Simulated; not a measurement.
A sound run on GdS (Fm-3m), start Gd1↑ Gd2↓ (DFT, LDA, all-electron LAPW, scalar-relativistic):

```yaml
crystal:
  lattice:
    - [0.0, 2.7955983963, 2.7955983963]
    - [-2.7955983963, 2.7955983963, 0.0]
    - [-2.7955983963, -2.7955983963, 5.5911967926]
  atoms:
    - { symbol: Gd, position: [0.0, 0.0, 0.0], spin: 7.0 }
    - { symbol: Gd, position: [0.0, 0.5, 0.5], spin: -7.0 }
    - { symbol: S, position: [0.5, 0.25, 0.75] }
    - { symbol: S, position: [0.5, 0.75, 0.25] }
magnetization:
  spin_polarized: true
kpoints:
  mp_grid: { grid: [11, 11, 11] }
scf:
  occupations: { method: fermi_dirac, width: 0.05 }
hamiltonian:
  xc: lda
  pseudopotentials: { kind: all_electron, lapw: { basis_error: 0.001 } }
output:
  forces: true
  stress: true
  eigenvalues: true
  populations: true
```

It converged in 12 iterations. Site moments (μB): Gd1 6.90, Gd2 -6.90, S3 0.00, S4 0.00. Cell moment 0.00 μB. Pressure -5.47 GPa.

The input is then changed, output keys apart:

```diff
+basis:
+  xc_grid: 1
```

Q: How does the run end?

A: The run converged. Free energy -634645.6189 eV against -634645.6189 eV, cell moment 0.00 μB, pressure -5.47 GPa. The change did no harm here: the energy is that of the sound run to 1 meV per atom.
```
Gd: projections on atomic orbitals take those of the free atom 1s2 2s2 2p6 3s2 3p6 3d10 4s2 4p6 4d10 4f7 5s2 5p6 5d1 6s2, of charge +0.00 (hamiltonian.pseudopotentials.projection_atoms)
S: projections on atomic orbitals take those of the free atom 1s2 2s2 2p6 3s2 3p4, of charge +0.00 (hamiltonian.pseudopotentials.projection_atoms)
LAPW: plane waves up to 7.381 Å⁻¹, error target 1.0e-3 eV per atom; small_component_spin mean_spin; S in spheres of 1.200 Å, 14 of its electrons in bands, Dirac shells []; Gd in spheres of 1.596 Å, 34 of its electrons in bands, Dirac shells [] (how accurate: hamiltonian.pseudopotentials.lapw.basis_error, Limitations)
Engine: dft
Pseudopotentials: kind: all_electron
Pseudopotential: Gd, LAPW, valence charge 34, lapw/all_electron/scalar/gaussian/Gd, Koelling and Harmon's equation, gaussian nucleus
Pseudopotential: S, LAPW, valence charge 14, lapw/all_electron/scalar/gaussian/S, Koelling and Harmon's equation, gaussian nucleus
Functional definition: SPW92
  exchange = slater_x
  correlation = pw_c
Crystal: 4 atoms, lattice volume = 87.395 Å³
Basis set: ecut = 207.5384578969719 eV, 609 PW (Γ), exchange–correlation at level 1
Bands: 66, of which v1, the nominal top of the filled ones, is band 48 counted from 1 (47 counted from 0)
[...]
  P = ⅓ Tr σ = -5.4728 GPa (-54.728 kbar)
--- Band table (eV; the first three rows and the last of 292) ---
  k-point 0 ↑: bands = ["-255.5763", "-255.5635", "-255.5635", "-249.9086", "-249.8997", "-249.8997", "-190.4606", "-190.4606", "-136.1540", "-136.1540", "-136.1534", "-136.1534", "-136.1534", "-136.1534", "-127.5571", "-127.5506", "-127.5506", "-127.5373", "-127.5373", "-121.9999", "-121.9999", "-121.9980", "-121.9910", "-121.9910", "-29.9232", "-27.0535", "-7.6562", "-7.3912", "-7.3912", "-5.530 …
  k-point 1 ↑: bands = ["-255.5763", "-255.5635", "-255.5635", "-249.9086", "-249.8997", "-249.8997", "-190.4606", "-190.4606", "-136.1540", "-136.1540", "-136.1534", "-136.1534", "-136.1534", "-136.1534", "-127.5571", "-127.5506", "-127.5506", "-127.5373", "-127.5373", "-121.9999", "-121.9999", "-121.9980", "-121.9910", "-121.9910", "-29.9232", "-27.0535", "-7.6541", "-7.3912", "-7.3912", "-5.535 …
  k-point 2 ↑: bands = ["-255.5763", "-255.5635", "-255.5635", "-249.9086", "-249.8997", "-249.8997", "-190.4606", "-190.4606", "-136.1540", "-136.1540", "-136.1534", "-136.1534", "-136.1534", "-136.1534", "-127.5571", "-127.5506", "-127.5506", "-127.5373", "-127.5373", "-121.9999", "-121.9999", "-121.9980", "-121.9910", "-121.9910", "-29.9232", "-27.0536", "-7.6486", "-7.3912", "-7.3912", "-5.548 …
  k-point 145 ↓: bands = ["-255.5763", "-255.5635", "-255.5635", "-249.9086", "-249.8997", "-249.8997", "-190.4606", "-190.4606", "-136.1540", "-136.1540", "-136.1534", "-136.1534", "-136.1534", "-136.1534", "-127.5571", "-127.5506", "-127.5506", "-127.5373", "-127.5373", "-121.9999", "-121.9999", "-121.9980", "-121.9910", "-121.9910", "-29.9066", "-27.0313", "-7.6605", "-7.5876", "-7.5237", "-5.6 …
--- Löwdin populations: 4 sites ---
  site symbol       q [e]    m [muB]
     0     Gd     63.7570     7.0030
     1     Gd     63.7570    -7.0030
     2      S     16.1711     0.0000
     3      S     16.1711     0.0000
  spilling = 0.000898 (of n_electrons = 160.000000)
```

Two timed runs behind this (inputs of 4 atoms) took 1.7 min of wall time each, on 2 threads of Arm Neoverse V1. Launch command: `dft run input.yaml --threads 2 --pin off --max-ram 6144MiB --backend cpu --events-out ev --progress --plain --runs-dir out`. The hosts were shared, so the times are rough. The program was a development build.
